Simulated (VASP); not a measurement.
# BaO (P6_3/mmc) in VASP: notebook

One crystal, BaO, is run at these levels: PBE, PBE+D3(BJ), PBEsol; tasks: relaxation of cell and atoms, single point.

Everything below comes from runs of VASP 6.6.1. Logs are shortened: lines on timing, memory, paths and dates and some standing lists are left out, and cuts for length are marked.

## Step 1: The crystal as given

The structure is hexagonal, space group P6_3/mmc (No. 194). The conventional cell has a = 3.819 Å, b = 3.819 Å, c = 6.654 Å, α = 90.00°, β = 90.00°, γ = 120.00°. Around Ba (site symmetry -6m2) lie 6 O at 2.76 Å. O (site symmetry -3m) has 6 Ba at 2.76 Å as nearest neighbours.

The cell comes from a database or a generator and needn't be the stable form of this composition.

## Step 2: Relaxation of cell and atoms, PBE

The input, INCAR:

```
SYSTEM = BaO
PREC = Accurate
ENCUT = 600
EDIFF = 1E-7
ISMEAR = 0
SIGMA = 0.02
LREAL = .False.
LASPH = .True.
NELM = 80
ALGO = Fast
ISIF = 3
LWAVE = .False.
LCHARG = .False.
GGA = PE
IBRION = 2
NSW = 90
EDIFFG = -0.005
```

The input, KPOINTS:

```
Automatic mesh
0
Gamma
  9 9 4
  0 0 0
```

The input, POSCAR:

```
BaO
1.0
    3.8186334600      0.0000000000      0.0000000000
   -1.9093167300      3.3070335900      0.0000000000
    0.0000000000      0.0000000000      6.6541991900
Ba O
2 2
Direct
    0.3333333300      0.6666666700      0.2500000000
    0.6666666700      0.3333333300      0.7500000000
    0.0000000000      0.0000000000      0.5000000000
    0.0000000000      0.0000000000      0.0000000000
```

Potentials or basis: VASP PAW PBE potentials, release 64 (Ba_sv, O).

On the command line:

```console
$ cat potpaw_PBE.64/Ba_sv/POTCAR potpaw_PBE.64/O/POTCAR > POTCAR
$ mpirun -np 1 vasp_std > vasp.out
```

OUTCAR:

```text
SYSTEM = BaO
   PREC = Accurate
   ENCUT = 600
   EDIFF = 1E-7
   ISMEAR = 0
   LREAL = .False.
   LASPH = .True.
   NELM = 80
   ISIF = 3
   GGA = PE
   IBRION = 2
   NSW = 90
   EDIFFG = -0.005

 ion  position               nearest neighbor table
   1  0.333  0.667  0.250-   3 2.76   4 2.76   3 2.76   4 2.76   3 2.76   4 2.76   2 3.99   2 3.99
                             2 3.99   2 3.99   2 3.99   2 3.99
   2  0.667  0.333  0.750-   3 2.76   4 2.76   3 2.76   4 2.76   3 2.76   4 2.76   1 3.99   1 3.99
                             1 3.99   1 3.99   1 3.99   1 3.99
   3  0.000  0.000  0.500-   1 2.76   2 2.76   2 2.76   1 2.76   2 2.76   1 2.76
   4  0.000  0.000  0.000-   1 2.76   2 2.76   2 2.76   1 2.76   2 2.76   1 2.76

  LATTYP: Found a hexagonal cell.
 ALAT       =     3.8186334600
 C/A-ratio  =     1.7425603320

  Lattice vectors:

 A1 = (   3.8186334600,   0.0000000000,   0.0000000000)
 A2 = (  -1.9093167300,   3.3070335900,   0.0000000000)
 A3 = (   0.0000000000,   0.0000000000,   6.6541991900)

Analysis of symmetry for initial positions (statically):
=====================================================================
 Subroutine PRICEL returns:
 Original cell was already a primitive cell.

 Routine SETGRP: Setting up the symmetry group for a
 hexagonal supercell.

 Subroutine GETGRP returns: Found 24 space group operations
 (whereof 12 operations were pure point group operations)
 out of a pool of 24 trial point group operations.

The static configuration has the point symmetry D_3d.
 The point group associated with its full space group is D_6h.

Analysis of symmetry for dynamics (positions and initial velocities):
=====================================================================
 Subroutine PRICEL returns:
 Original cell was already a primitive cell.

 Routine SETGRP: Setting up the symmetry group for a
 hexagonal supercell.

 Subroutine GETGRP returns: Found 24 space group operations
 (whereof 12 operations were pure point group operations)
 out of a pool of 24 trial point group operations.

The dynamic configuration has the point symmetry D_3d.
 The point group associated with its full space group is D_6h.

 Subroutine INISYM returns: Found 24 space group operations
 (whereof 12 operations are pure point group operations),
 and found     1 'primitive' translations

----------------------------------------------------------------------------------------

                                     Primitive cell

  volume of cell :      84.0316

  direct lattice vectors                    reciprocal lattice vectors
     3.818633460  0.000000000  0.000000000     0.261873786  0.151192900  0.000000000
    -1.909316730  3.307033590  0.000000000     0.000000000  0.302385801  0.000000000
     0.000000000  0.000000000  6.654199190     0.000000000  0.000000000  0.150281044

  length of vectors
     3.818633460  3.818633465  6.654199190     0.302385801  0.302385801  0.150281044

  position of ions in fractional coordinates (direct lattice)
     0.333333330  0.666666670  0.250000000
     0.666666670  0.333333330  0.750000000
     0.000000000  0.000000000  0.500000000
     0.000000000  0.000000000  0.000000000

  ion indices of the primitive-cell ions
   primitive index   ion index
                 1           1
                 2           2
                 3           3
                 4           4

----------------------------------------------------------------------------------------

 KPOINTS: Automatic mesh

Automatic generation of k-mesh.
 Grid dimensions read from file:
 generate k-points for:    9    9    4

 Generating k-lattice:

  Cartesian coordinates                     Fractional coordinates (reciprocal lattice)
     0.029097087  0.016799211  0.000000000     0.111111111 -0.000000000  0.000000000
     0.000000000  0.033598422  0.000000000     0.000000000  0.111111111  0.000000000
     0.000000000  0.000000000  0.037570261     0.000000000  0.000000000  0.250000000

  Length of vectors
     0.033598422  0.033598422  0.037570261

  Shift w.r.t. Gamma in fractional coordinates (k-lattice)
     0.000000000  0.000000000  0.000000000

 Subroutine IBZKPT returns following result:
 ===========================================

 Found     36 irreducible k-points:

 Following reciprocal coordinates:
            Coordinates               Weight
  0.000000  0.000000  0.000000      1.000000
  0.111111 -0.000000  0.000000      6.000000
  0.222222 -0.000000  0.000000      6.000000
  0.333333 -0.000000  0.000000      6.000000
  0.444444 -0.000000  0.000000      6.000000
  0.111111  0.111111  0.000000      6.000000
[... 16 lines left out ...]
  0.333333  0.222222  0.250000     24.000000
  0.333333  0.333333  0.250000      4.000000
 [... further k-points ...]
   k-points           NKPTS =     36   k-points in BZ     NKDIM =     36   number of bands    NBANDS=     20
   number of dos      NEDOS =    301   number of ions     NIONS =      4
   total plane-waves  NPLWV =  55296
   dimension x,y,z NGX =    32 NGY =   32 NGZ =   54
   dimension x,y,z NGXF=    64 NGYF=   64 NGZF=  108
   ions per type =               2   2
   NGX,Y,Z   is equivalent  to a cutoff of  13.93, 13.93, 13.49 a.u.
   NGXF,Y,Z  is equivalent  to a cutoff of  27.86, 27.86, 26.98 a.u.
 SYSTEM =  BaO
   PREC   = accura    normal or accurate (medium, high low for compatibility)
   ISTART =      0    job   : 0-new  1-cont  2-samecut
   ICHARG =      2    charge: 1-file 2-atom 10-const
   ISPIN  =      1    spin polarized calculation?
   LNONCOLLINEAR =      F non collinear calculations
   LSORBIT =      F    spin-orbit coupling
   LASPH  =      T    aspherical Exc in radial PAW
   ENCUT  =  600.0 eV  44.10 Ry    6.64 a.u.   7.63  7.63 13.29*2*pi/ulx,y,z
   NELM   =     80;   NELMIN=  2; NELMDL= -5     # of ELM steps
   EDIFF  = 0.1E-06   stopping-criterion for ELM
   LREAL  =      F    real-space projection
   EDIFFG = -.5E-02   stopping-criterion for IOM
   NSW    =     90    number of steps for IOM
   IBRION =      2    ionic relax: 0-MD 1-quasi-New 2-CG
   NFREE  =      1    steps in history (QN), initial steepest desc. (CG)
   ISIF   =      3    stress and relaxation
   ISYM   =      2    0-nonsym 1-usesym 2-fastsym
   POTIM  = 0.5000    time-step for ionic-motion
   TEBEG  =    0.0;   TEEND  =   0.0 temperature during run
   PSTRESS=    0.0 pullay stress
   NELECT =      32.0000    total number of electrons
   NUPDOWN=      -1.0000    fix difference up-down
   EMIN   =  10.00;   EMAX   =-10.00  energy-range for DOS
   EFERMI =   0.00;   METHOD = LEGACY
   ISMEAR =     0;   SIGMA  =   0.02  broadening in eV -4-tet -1-fermi 0-gaus
   EFERMI_NEDOS =   21; number of points for ismear=-14 and -15
   IALGO  =     68    algorithm
   IMIX   =      4    mixing-type and parameters
     AMIX     =   0.40;   BMIX     =  1.00
     AMIX_MAG =   1.60;   BMIX_MAG =  1.00
  volume/ion in A,a.u.               =      21.01       141.77
  Fermi-wavevector in a.u.,A,eV,Ry     =   1.186617  2.242382 19.157830  1.408061
  Thomas-Fermi vector in A             =   2.322786
   LORBIT       =      0    0 simple, 1 ext, 2 COOP (PROOUT), +10 PAW based schemes
   GGA     = PE    functional components
   LHFCALC =     F    Hartree Fock is set to
   AEXX    =    0.0000 exact exchange contribution
   IVDW    =     0    specifies the selected vdW correction
   LEPSILON=     F    determine dielectric tensor
   LRPA    =     F    only Hartree local field effects (RPA)
 conjugate gradient relaxation of ions
 non-spin polarized calculation
 RMM-DIIS sequential band-by-band and
 Gauss-broadening in eV      SIGMA  =   0.02
  energy-cutoff  :      600.00
  volume of cell :       84.03
 maximum number of plane-waves:      2834
 NGX is ok and might be reduce to    32
   NGX = 15   NGY = 15   NGZ = 27

--------------------------------------- Ionic step        1  -------------------------------------------

 number of electron      31.9999998 magnetization

 Free energy of the ion-electron system (eV)
  ---------------------------------------------------
  ext. energy  EPLUGINS =         0.00000000
  ---------------------------------------------------
  free energy    TOTEN  =       -23.51020374 eV

  energy without entropy =      -23.51020374  energy(sigma->0) =      -23.51020374

------------------------ aborting loop because EDIFF is reached ----------------------------------------

  FORCE on cell =-STRESS in cart. coord.  units (eV):
  Direction    XX          YY          ZZ          XY          YZ          ZX
  --------------------------------------------------------------------------------------
  -------------------------------------------------------------------------------------
  Total        0.6976861      0.6976861      0.6086185     -0.0000000     -0.0000000      0.0000000
  in kB       13.3023474     13.3023475     11.6041498     -0.0000000     -0.0000000      0.0000000
  external PRESSURE =      12.7362816 kB  Pullay stress =       0.0000000 kB

 VOLUME and BASIS-vectors are now :
 -----------------------------------------------------------------------------
  energy-cutoff  :      600.00
  volume of cell :       84.03
      direct lattice vectors                 reciprocal lattice vectors
     3.818633460  0.000000000  0.000000000     0.261873786  0.151192900  0.000000000
    -1.909316730  3.307033590  0.000000000     0.000000000  0.302385801  0.000000000
     0.000000000  0.000000000  6.654199190     0.000000000  0.000000000  0.150281044
[... 153 lines left out ...]
 POSITION                                       TOTAL-FORCE (eV/Angst)
 -----------------------------------------------------------------------------------
     -0.00000      2.22033      1.67173        -0.000000      0.000000      0.000000
      1.92287      1.11017      5.01518         0.000000     -0.000000     -0.000000
      0.00000      0.00000      3.34345        -0.000000     -0.000000      0.000000
      0.00000      0.00000      0.00000        -0.000000     -0.000000      0.000000
 -----------------------------------------------------------------------------------
    total drift:                               -0.000010      0.000006      0.000000

  FREE ENERGIE OF THE ION-ELECTRON SYSTEM (eV)
  ---------------------------------------------------
  free  energy   TOTEN  =       -23.5164897458 eV

  energy  without entropy=      -23.5164897458  energy(sigma->0) =      -23.51648975

--------------------------------------- Ionic step        6  -------------------------------------------

 number of electron      31.9999994 magnetization

 Free energy of the ion-electron system (eV)
  ---------------------------------------------------
  ext. energy  EPLUGINS =         0.00000000
  ---------------------------------------------------
  free energy    TOTEN  =       -23.51649289 eV

  energy without entropy =      -23.51649289  energy(sigma->0) =      -23.51649289

 E-fermi :   2.0323     XC(G=0):  -9.5918

 val. band max:        1.9536581749   @ k =   0.0000   0.0000   0.0000
 cond. band min:       4.3626520991   @ k =   0.4444  -0.0000   0.0000
 fundamental gap:      2.4089939242
 Fermi energy:         2.0322708131

 k-point     1 :       0.0000    0.0000    0.0000
  band No.  band energies     occupation
      1     -24.1462      2.00000
      2     -23.9451      2.00000
      3     -13.8282      2.00000
      4     -13.1512      2.00000
      5      -8.7132      2.00000
      6      -8.7132      2.00000
[... 12 lines left out ...]
     19       6.0422      0.00000
     20       7.0153      0.00000
[... 507 lines left out ...]
 k-point    24 :       0.3333    0.3333    0.2500
  band No.  band energies     occupation
      1     -23.8304      2.00000
      2     -23.8304      2.00000
      3     -13.7425      2.00000
      4     -13.3084      2.00000
      5      -9.7688      2.00000
      6      -9.7688      2.00000
[... 12 lines left out ...]
     19       7.9344      0.00000
     20       7.9345      0.00000

 [... further k-points ...]

------------------------ aborting loop because EDIFF is reached ----------------------------------------

  FORCE on cell =-STRESS in cart. coord.  units (eV):
  Direction    XX          YY          ZZ          XY          YZ          ZX
  --------------------------------------------------------------------------------------
  -------------------------------------------------------------------------------------
  Total       -0.0131638     -0.0131638     -0.0140564      0.0000000      0.0000000      0.0000000
  in kB       -0.2462476     -0.2462476     -0.2629459      0.0000000      0.0000000      0.0000000
  external PRESSURE =      -0.2518137 kB  Pullay stress =       0.0000000 kB

 VOLUME and BASIS-vectors are now :
 -----------------------------------------------------------------------------
  energy-cutoff  :      600.00
  volume of cell :       85.65
      direct lattice vectors                 reciprocal lattice vectors
     3.846232728  0.000000000  0.000000000     0.259994668  0.150107991 -0.000000000
    -1.923116364  3.330935257  0.000000000     0.000000000  0.300215982 -0.000000000
     0.000000000  0.000000000  6.685241999     0.000000000 -0.000000000  0.149583216

 POSITION                                       TOTAL-FORCE (eV/Angst)
 -----------------------------------------------------------------------------------
     -0.00000      2.22062      1.67131         0.000000     -0.000000      0.000000
      1.92312      1.11031      5.01393        -0.000000      0.000000     -0.000000
     -1.92312      3.33094      3.34262         0.000000      0.000000      0.000000
     -1.92312      3.33094      0.00000         0.000000      0.000000      0.000000
 -----------------------------------------------------------------------------------
    total drift:                               -0.000010      0.000006      0.000000

  FREE ENERGIE OF THE ION-ELECTRON SYSTEM (eV)
  ---------------------------------------------------
  free  energy   TOTEN  =       -23.5164928908 eV

  energy  without entropy=      -23.5164928908  energy(sigma->0) =      -23.51649289

 reached required accuracy - stopping structural energy minimisation
```

It took 4.4 min on 1 thread of Intel Xeon Platinum 8259CL at 2.50GHz (Skylake/Cascade Lake), shared host; peak memory 0.28 GiB.

What came out:

```yaml
Free_energy: -23.5165 eV
Relaxed_volume: 21.41 Å³/atom
Relaxed_cell: a = 3.846 Å, b = 3.846 Å, c = 6.685 Å, α = 90.00°, β = 90.00°, γ = 120.00°
Space_group_after_relaxing_to_0.05_Å: P6_3/mmc (No. 194)
Energy_gained_by_relaxing: 1.6 meV/atom
Ionic_steps: 6
Pressure_after_relaxing: 0.0 GPa
Band_gap_on_the_k_mesh: 2.41 eV, indirect (least direct gap 2.51 eV)
```

Step by step:
| step | energy change (eV) | largest force (eV/Å) | pressure (GPa) | volume (Å³) |
| --- | --- | --- | --- | --- |
| 1 | 0.0000 | 0.0000 | 1.27 | 84.03 |
| 2 | -0.0057 | 0.0000 | -0.36 | 86.08 |
| 3 | -0.0062 | 0.0000 | 0.00 | 85.61 |
| 4 | -0.0062 | 0.0000 | -0.03 | 85.64 |
| 5 | -0.0063 | 0.0000 | -0.03 | 85.65 |
| 6 | -0.0063 | 0.0000 | -0.03 | 85.65 |

Final structure:
```xyz
4
Lattice="3.8462 0.0000 0.0000 -1.9231 3.3309 0.0000 0.0000 0.0000 6.6852" Properties=species:S:1:pos:R:3 pbc="T T T"
Ba    0.0000    2.2206    1.6713
Ba    1.9231    1.1103    5.0139
O    -1.9231    3.3309    3.3426
O    -1.9231    3.3309    0.0000
```

Levels at points of the mesh, in eV from the valence-band top:
```tsv
k point	band 14	band 15	band 16	band 17	band 18	band 19
(0.00, 0.00, 0.00)	-0.84	-0.84	0.00	3.03	3.89	4.09
(0.00, 0.00, 0.50)	-0.94	-0.94	-0.94	3.99	3.99	5.42
```

Caveat: spin-orbit coupling is left out, which moves the levels of the heavy elements; an odd mesh through Γ misses points on the zone boundary, where band edges often lie.

## Step 3: Relaxation of cell and atoms, PBE+D3(BJ)

Edit INCAR of step 2 so:

```diff
@@ -14,2 +14,3 @@
 GGA = PE
+IVDW = 12
 IBRION = 2
```

KPOINTS is that of step 2.

POSCAR is that of step 2.

Potentials or basis: VASP PAW PBE potentials, release 64 (Ba_sv, O).

On the command line:

```console
$ cat potpaw_PBE.64/Ba_sv/POTCAR potpaw_PBE.64/O/POTCAR > POTCAR
$ mpirun -np 1 vasp_std > vasp.out
```

It took 3 min on 1 thread of Intel Xeon Platinum 8259CL at 2.50GHz (Skylake/Cascade Lake), shared host; peak memory 0.29 GiB.

The run converged. Its results:

```yaml
Free_energy: -24.4289 eV
Relaxed_volume: 20.85 Å³/atom
Relaxed_cell: a = 3.810 Å, b = 3.810 Å, c = 6.635 Å, α = 90.00°, β = 90.00°, γ = 120.00°
Space_group_after_relaxing_to_0.05_Å: P6_3/mmc (No. 194)
Energy_gained_by_relaxing: 0.3 meV/atom
Ionic_steps: 3
Pressure_after_relaxing: 0.0 GPa
Band_gap_on_the_k_mesh: 2.42 eV, indirect (least direct gap 2.50 eV)
Dispersion_energy_per_atom: -0.231 eV
```

The path:
| step | energy change (eV) | largest force (eV/Å) | pressure (GPa) | volume (Å³) |
| --- | --- | --- | --- | --- |
| 1 | 0.0000 | 0.0000 | -0.52 | 84.03 |
| 2 | -0.0009 | 0.0000 | 0.20 | 83.20 |
| 3 | -0.0010 | 0.0000 | -0.01 | 83.42 |

Final structure:
```cif
data_structure
_symmetry_space_group_name_H-M 'P 1'
_symmetry_Int_Tables_number 1
_cell_length_a 3.8100
_cell_length_b 3.8100
_cell_length_c 6.6354
_cell_angle_alpha 90.000
_cell_angle_beta 90.000
_cell_angle_gamma 120.000
_cell_volume 83.42
loop_
_atom_site_label
_atom_site_type_symbol
_atom_site_fract_x
_atom_site_fract_y
_atom_site_fract_z
_atom_site_occupancy
Ba1 Ba 0.33333 0.66667 0.25000 1
Ba2 Ba 0.66667 0.33333 0.75000 1
O1 O 0.00000 0.00000 0.50000 1
O2 O 0.00000 0.00000 0.00000 1
```

Levels at points of the mesh, in eV from the valence-band top:
```csv
k point,band 13,band 14,band 15,band 16,band 17,band 18,band 19,band 20
"(0.00, 0.00, 0.00)",-1.01,-0.87,-0.87,0.00,3.18,3.95,4.11,5.12
"(0.00, 0.00, 0.50)",-0.98,-0.98,-0.98,-0.98,4.07,4.07,5.57,5.57
```

Caveat: spin-orbit coupling is left out, which moves the levels of the heavy elements; an odd mesh through Γ misses points on the zone boundary, where band edges often lie.

## Step 4: Relaxation of cell and atoms, PBEsol

Edit INCAR of step 3 so:

```diff
@@ -2,3 +2,3 @@
 PREC = Accurate
-ENCUT = 600
+ENCUT = 300
 EDIFF = 1E-7
@@ -13,4 +13,3 @@
 LCHARG = .False.
-GGA = PE
-IVDW = 12
+GGA = PS
 IBRION = 2
```

KPOINTS is that of step 3.

POSCAR is that of step 3.

On the command line:

```console
$ cat potpaw_PBE.64/Ba_sv/POTCAR potpaw_PBE.64/O/POTCAR > POTCAR
$ mpirun -np 1 vasp_std > vasp.out
```

It took 3.1 min on 1 thread of Intel Xeon Platinum 8259CL at 2.50GHz (Skylake/Cascade Lake), shared host; peak memory 0.18 GiB.

The run converged, but a check on its numbers failed (symmetry, net force, bounds or a known fault of this set-up), so they aren't taken as properties of the crystal.

Caveat: the cutoff lies under the usual one of these potentials, so the numbers hold a large basis-set error; the PAW data sets were made with another functional, which shifts forces and pressure a little; spin-orbit coupling is left out, which moves the levels of the heavy elements; an odd mesh through Γ misses points on the zone boundary, where band edges often lie.

(Continued in part 2 of 2.)
